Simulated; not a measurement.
# TiS2 (P-3m1): a series of runs

The runs below take TiS2 through ladder of functionals, band structure, with r2SCAN, RPBE+U.

All numbers are computed with an electronic-structure code; they aren't measurements. Logs are shortened: lines on timing, memory, paths and dates and some standing lists are left out, and cuts for length are marked.

## 1. The crystal as given

Symmetry: P-3m1, No. 164, trigonal system. Conventional cell: a = 3.412 Å, b = 3.412 Å, c = 5.695 Å, α = 90.00°, β = 90.00°, γ = 120.00°. Ti (site symmetry -3m) is surrounded by 6 S at 2.43 Å. S (site symmetry 3m) has 3 Ti at 2.43 Å as nearest neighbours.

## 2. Ladder of functionals, r2SCAN

Input file input.yaml:

```yaml
crystal:
  lattice:
    - [3.412, 0.0, 0.0]
    - [-1.706, 2.9548786777, 0.0]
    - [0.0, 0.0, 5.695]
  atoms:
    - { symbol: Ti, position: [0.0, 0.0, 0.0] }
    - { symbol: S, position: [0.6666666667, 0.3333333333, 0.75] }
    - { symbol: S, position: [0.3333333333, 0.6666666667, 0.25] }
hamiltonian:
  xc: r2scan
  pseudopotentials: { kind: nc, accuracy: standard }
kpoints:
  mp_grid: { grid: [9, 9, 5] }
scf:
  occupations: { method: methfessel_paxton, width: 0.1 }
output:
  forces: true
  stress: true
  eigenvalues: true
  xc_energy_on_converged_density: [lda, pbe, pbesol, rpbe, revpbe, blyp]
accuracy: medium
```

Potentials or basis: PseudoDojo standard (PBE files).

The run is started by

```bash
> dft run input.yaml --threads 2 --pin off --max-ram 5120MiB --backend cpu --events-out ev --progress --plain --runs-dir out
```

Log:

```text
Warning: hamiltonian.xc reads the kinetic-energy density τ on the library's norm-conserving files, and those of Ti, S were made for PBE. This build holds files of Ti, S that were made for r²SCAN, which a deck under this functional can read where it names no table (hamiltonian.pseudopotentials.accuracy or source), types no xc_functional and has no exact exchange, max_exx_coeff or level of output.embedding that keeps them out. To compare such runs, type hamiltonian.pseudopotentials: {kind: paw, frozen_core: stored} on both or, where PAW refuses one, {kind: nc, accuracy: standard}
Warning: RAYON_NUM_THREADS=2 ignored (pool sized by the plan → 2); use --threads N
Engine: dft, x86_64-unknown-linux-gnu
Pseudopotentials: kind: nc
Pseudopotential: Ti, nc, valence charge 12, recommended cutoff 1142.878222 eV (normal), Ti.nc.paw (PseudoDojo's, or run here from an input of PseudoDojo's; its table is named by hamiltonian.pseudopotentials.accuracy)
Pseudopotential: S, nc, valence charge 6, recommended cutoff 770 eV (normal), S.nc.paw (PseudoDojo's, or run here from an input of PseudoDojo's; its table is named by hamiltonian.pseudopotentials.accuracy)
Functional definition: r2SCAN
  parameter k0 = 0.174
  parameter k1 = 0.065
  parameter a1 = 4.9479
  exchange = r2scan_x(k0 = k0, k1 = k1, a1 = a1)
  correlation = r2scan_c
Crystal: 3 atoms, lattice volume = 57.417 Å³
Basis set: ecut = 1142.878222 eV, 5071 PW (Γ), exchange–correlation on 160×160×256 points (64 copies of the dense FFT grid, shifted against one another)
Bands: 16, of which v1, the nominal top of the filled ones, is band 12 counted from 1 (11 counted from 0)
Symmetry: 12 space group operations
Space group: P-3m1 (ITA 164), of the structure as read, at distance tolerance 3.9e-5 Å
k-points: 50 of 405
Non-local potential: Ti, projectors of the file, l = 0: 2, l = 1: 2, l = 2: 2
Non-local potential: S, projectors of the file, l = 0: 2, l = 1: 2, l = 2: 2
Initial density: superposition of atomic densities (chi_scale 0.1, normalization cell, long waves kept (reshape's long-wave potential 0.06 eV rms))
Initial wavefunctions: pseudopotential atomic-orbital guess
Functional: x = r2scan, c = r2scan; τ floored in thin density (d = 2e-4 eV/Å³)
Listed functional: x = slater, c = lda
Listed functional: x = pbe(κ = 0.804, μ = 0.2195149727645171), c = pbe(β = 0.06672455060314922)
Listed functional: x = pbesol(κ = 0.804, μ = 0.12345679012345678), c = pbesol(β = 0.046)
Listed functional: x = rpbe, c = pbe(β = 0.06672455060314922)
Listed functional: x = revpbe(κ = 1.245, μ = 0.2195149727645171), c = pbe(β = 0.06672455060314922)
Listed functional: x = b88, c = lyp
SCF iter   1: F=—  HF=-2230.937921 eV  |F-HF|=—  |Δ(HF+E_count)|=         —  Δρ=5.22e-2  dr2=4.45e0  dr2_τ=2.24e-1  ethr=3.10e-3  ⟨swp⟩=6.1  Hψ=4888  notcnv=0
preconditioner: auto → Kerker (q_TF=auto, 2.359 Å⁻¹)  [metal: Δε(μ)=0.010 eV  Ē_g=7.231 eV  σ=0.100 eV  W_gap=0.08  n_scr=10 (ndim 8)  ℏωp=19.6 eV  f_vac=0.000  D(μ)=0.82/eV (n_scr^D=2)]
SCF iter   2: F=—  HF=-2230.480686 eV  |F-HF|=—  |Δ(HF+E_count)|=   4.57e-1  S|Δr|=    0.00e0  Δρ=3.33e-2  dr2=1.26e0  dr2_τ=6.53e-1  ethr=3.10e-3  ⟨swp⟩=2.9  Hψ=1511  notcnv=0
preconditioner: auto → none  [insulator: Δε(μ)=0.367 eV  Ē_g=7.619 eV  σ=0.100 eV  W_gap=1.03  n_scr=10 (ndim 8)  ℏωp=19.6 eV  f_vac=0.000  D(μ)=-0.03/eV (n_scr^D=0)  ε∞_Penn≈7.6]
SCF iter   3: F=—  HF=-2230.439704 eV  |F-HF|=—  |Δ(HF+E_count)|=   4.10e-2  S|Δr|=    0.00e0  Δρ=4.49e-2  dr2=2.20e0  dr2_τ=2.32e0  ethr=3.10e-3  ⟨swp⟩=4.0  Hψ=2077  notcnv=0
SCF iter   4: F=—  HF=-2230.219771 eV  |F-HF|=—  |Δ(HF+E_count)|=   2.20e-1  S|Δr|=    0.00e0  Δρ=8.69e-3  dr2=4.27e-2  dr2_τ=4.17e-2  ethr=3.10e-3  ⟨swp⟩=3.1  Hψ=1348  notcnv=0  defer=1
SCF iter   5: F=—  HF=-2230.217260 eV  |F-HF|=—  |Δ(HF+E_count)|=   2.51e-3  S|Δr|=    0.00e0  Δρ=1.77e-3  dr2=1.00e-3  dr2_τ=1.53e-3  ethr=1.78e-4  ⟨swp⟩=2.0  Hψ=1888  notcnv=0
SCF iter   6: F=—  HF=-2230.217272 eV  |F-HF|=—  |Δ(HF+E_count)|=   1.26e-5  S|Δr|=    0.00e0  Δρ=8.96e-4  dr2=3.60e-4  dr2_τ=1.97e-4  ethr=4.18e-6  ⟨swp⟩=2.5  Hψ=1183  notcnv=0
SCF iter   7: F=—  HF=-2230.217250 eV  |F-HF|=—  |Δ(HF+E_count)|=   2.30e-5  S|Δr|=    0.00e0  Δρ=1.07e-4  dr2=4.91e-6  dr2_τ=8.53e-7  ethr=1.50e-6  ⟨swp⟩=2.8  Hψ=1348  notcnv=0
SCF iter   8: F=—  HF=-2230.217342 eV  |F-HF|=—  |Δ(HF+E_count)|=   9.26e-5  S|Δr|=    0.00e0  Δρ=1.91e-5  dr2=1.34e-7  dr2_τ=1.40e-7  ethr=2.05e-8  ⟨swp⟩=2.0  Hψ=1402  notcnv=0
SCF iter   9: F=-2230.217342 eV  HF=-2230.217342 eV  |F-HF|=1.87e-9  |Δ(HF+E_count)|=   4.58e-8  S|Δr|=    0.00e0  Δρ=3.12e-6  dr2=4.24e-9  dr2_τ=5.02e-9  ethr=4.17e-10  ⟨swp⟩=7.0  Hψ=4081  notcnv=0
SCF 1 converged in 9 iterations: F = -2230.217342 eV  dr2 = 4.24e-9
SCF converged after 9 iterations
Stability not checked: this state was not tested for a lower state beside it, because cold or Methfessel-Paxton smearing, or corrected tetrahedra, fill the levels in a way that the test cannot read (fill_not_monotonic; see scf.lower_state_search)
Free energy (F): -2230.217342 eV
Harris-Foulkes:  -2230.217342 eV  (|F-HF|=1.87e-9)
Internal energy: -2230.217792 eV  (E = F + TS)
E sigma→0 (E₀):  -2230.217455 eV
Entropy (-TS):   0.000449 eV (0.150 meV/atom)
Fermi energy:    7.786349 eV
Step filling:    the computed levels leave a gap of 0.1803 eV = 1.8 smearing widths at the electron count; against every level under it full and every level over it empty, smearing changes F+E_penalty+E_count by +0.157 meV and its σ→0 estimate by +0.045 meV
--- Per-component energies (eV) ---
  E_band       = -239.650361
  E_kinetic    = 835.841003
  E_local      = -1995.723733  (includes V_loc(G=0)·N_el)
  E_nonlocal   = 107.895593
  E_hartree    = 631.480310
  E_xc         = -420.609498
  E_vxc        = -481.446857  (∫ρ·V_xc dr)
  E_vtau       = 30.821154  (kinetic-family band-sum trace: ∫τ·v_τ [+ j·A + Jᵃ·Aᵃ] dr)
  E_ewald      = -1389.101467
  E_smearing   = 0.000449  (= −TS)
  E_closure    = 0.000000  (closes the sum)
  Σ components = -2230.217342   (vs F -2230.217342, Δ=0.00e0)
--- Forces (eV/Å), atoms counted from 1 ---
  atom   1  Ti    -0.00000000    -0.00000000     0.00000000
  atom   2  S      0.00000000    -0.00000000     0.38061785
  atom   3  S      0.00000000     0.00000000    -0.38061785
  max |Σ_I F_I| component: 3.70e-17 eV/Å
--- Stress (GPa, compression-positive) ---
       -0.196218      -0.000000       0.000000
       -0.000000      -0.196218      -0.000000
        0.000000      -0.000000      -1.019156
  P = ⅓ Tr σ = -0.4705 GPa (-4.705 kbar)
--- E_xc of listed functionals on the converged density (eV per cell; not total energies) ---
  on the closing iteration's output density plus the core of the run's pseudopotentials (for a meta-GGA, its output tau too, plus the cores' where a run under it adds that), as the run's own E_xc is; on PAW an entry holds the one-centre parts besides; self-consistent for r2scan alone
  E_xc = -403.373670  lda
  E_xc = -408.123736  pbe
  E_xc = -404.034028  pbesol
  E_xc = -409.164193  rpbe
  E_xc = -408.870541  revpbe
  E_xc = -403.624439  blyp
--- Band table (eV; the first three rows and the last of 50) ---
  k-point 0: bands = ["-53.2345", "-28.0392", "-27.9958", "-27.9958", "-6.7859", "-5.0414", "2.1536", "4.7497", "4.7497", "7.6123", "7.6968", "7.6968", "8.3914", "8.3914", "8.8500", "11.3862"]
  k-point 1: bands = ["-53.2345", "-28.0392", "-27.9958", "-27.9958", "-6.6885", "-5.2160", "2.5408", "4.7654", "4.7654", "6.7890", "7.6335", "7.6335", "8.3858", "8.3858", "9.1769", "11.4905"]
  k-point 2: bands = ["-53.2345", "-28.0393", "-27.9958", "-27.9958", "-6.4682", "-5.5534", "3.4564", "4.7917", "4.7917", "5.4769", "7.5354", "7.5354", "8.3756", "8.3756", "9.4128", "11.6608"]
  k-point 49: bands = ["-53.2220", "-28.0821", "-28.0821", "-28.0106", "-4.8471", "-4.8471", "3.1581", "3.1581", "3.5943", "4.6012", "5.3272", "5.3272", "9.1179", "9.4437", "9.4437", "11.5091"]
```

Run time: 7 s. Hardware: 2 threads of Intel Xeon Platinum 8375C at 2.90GHz (Ice Lake), shared host; peak memory 0.8 GiB.

What came out:

* Free energy: -2230.2173 eV
* Pressure: -0.5 GPa
* Largest force: 0.381 eV/Å
* Band gap on the k mesh: 0.18 eV, indirect (least direct gap 0.69 eV)

Forces on the atoms (eV/Å):
```
Ti   0.000  0.000  0.000
S    0.000  0.000  0.381
S    0.000  0.000 -0.381
```

Caveat: the meta-GGA runs on potentials made for a GGA; odd divisions of the mesh miss points on the zone boundary, where band edges often lie, so the gap on the mesh can be too wide; the potentials were made for another functional, which shifts forces and pressure. r2SCAN opens gaps a little over a GGA but as a rule still falls short of measured ones.

## 3. Band structure, RPBE+U (cell strained at random at fixed volume)

Input file input.yaml:

```yaml
crystal:
  lattice:
    - [3.427549, 0.024129, 0.011625]
    - [-1.692878, 2.933958, -0.01686]
    - [0.019404, -0.021293, 5.686639]
  atoms:
    - { symbol: Ti, position: [0.0, 0.0, 0.0] }
    - { symbol: S, position: [0.6666666667, 0.3333333333, 0.75] }
    - { symbol: S, position: [0.3333333333, 0.6666666667, 0.25] }
hamiltonian:
  xc: rpbe
  pseudopotentials: { kind: paw }
  hubbard:
    sites: [{ species: Ti, l: d, u_eff: 4.0 }]
    projectors: all-electron-atomic
kpoints:
  mp_grid: { grid: [9, 9, 5] }
  band_path:
    path:
      - [[0.5, 0.0, 0.0], [0.0, 0.0, 0.0], [0.0, 0.0, 0.5]]
      - [[0.5, 0.0, 0.5], [0.0, 0.0, 0.0], [0.0, -0.5, 0.0]]
      - [[0.5, -0.5, 0.0], [0.0, 0.0, 0.0], [0.0, -0.5, 0.5]]
      - [[0.5, -0.5, 0.5], [0.0, 0.0, 0.0]]
    npoints: 14
scf:
  occupations: { method: methfessel_paxton, width: 0.1 }
  n_extra_bands: 7
output:
  forces: true
  stress: true
  eigenvalues: true
  fatbands: false
```

Potentials or basis: built-in PAW.

The run is started by

```bash
> dft run input.yaml --threads 2 --pin off --max-ram 5120MiB --backend cpu --events-out ev --progress --plain --runs-dir out
```

It took 9.8 s on 2 threads of Intel Xeon Platinum 8375C at 2.90GHz (Ice Lake), shared host; peak memory 0.63 GiB.

The run converged. Its results:

```
Free energy             : -4314.6050 eV
Pressure                : 8.2 GPa
Largest force           : 0.224 eV/Å
Band gap on the k mesh  : 0.54 eV, indirect (least direct gap 0.89 eV)
Band gap along the path : 0.52 eV, indirect (least direct gap 0.89 eV)
```

Forces in eV/Å, atoms in the order of the input:
```
Ti   0.000  0.000  0.000
S    0.023 -0.103 -0.198
S   -0.023  0.103  0.198
```

Stress tensor (GPa, compression positive):
```
 8.29 -0.69 -0.19
-0.69  9.71  0.89
-0.19  0.89  6.72
```

Levels at the corners of the path, in eV from the valence-band top:
```
point  band 10  band 11  band 12  band 13  band 14  band 15
    X    -2.88    -2.78    -1.62     0.69     1.85     2.31
    Γ    -0.12    -0.10     0.00     0.89     0.99     1.47
    Y    -2.48    -0.28    -0.17     0.89     0.99     1.93
    L    -2.94    -1.38    -1.30     0.52     1.81     2.27
    Γ    -0.12    -0.10     0.00     0.89     0.99     1.47
    Z    -2.88    -2.72    -1.77     0.72     1.83     2.33
    N    -2.88    -2.69    -1.78     0.72     1.86     2.34
    Γ    -0.12    -0.10     0.00     0.89     0.99     1.47
    M    -2.95    -1.46    -1.39     0.58     1.78     2.28
    R    -2.99    -1.46    -1.31     0.59     1.81     2.29
    Γ    -0.12    -0.10     0.00     0.89     0.99     1.47
```

Eigenvalues of the final occupation matrices:
```tsv
site	spin	trace	eigenvalues
site 1	1	1.87	0.20 0.22 0.23 0.60 0.61
```

Caveat: the PAW data sets come from PBE, with cores solved anew for the run's functional, which leaves a small shift of forces and pressure.
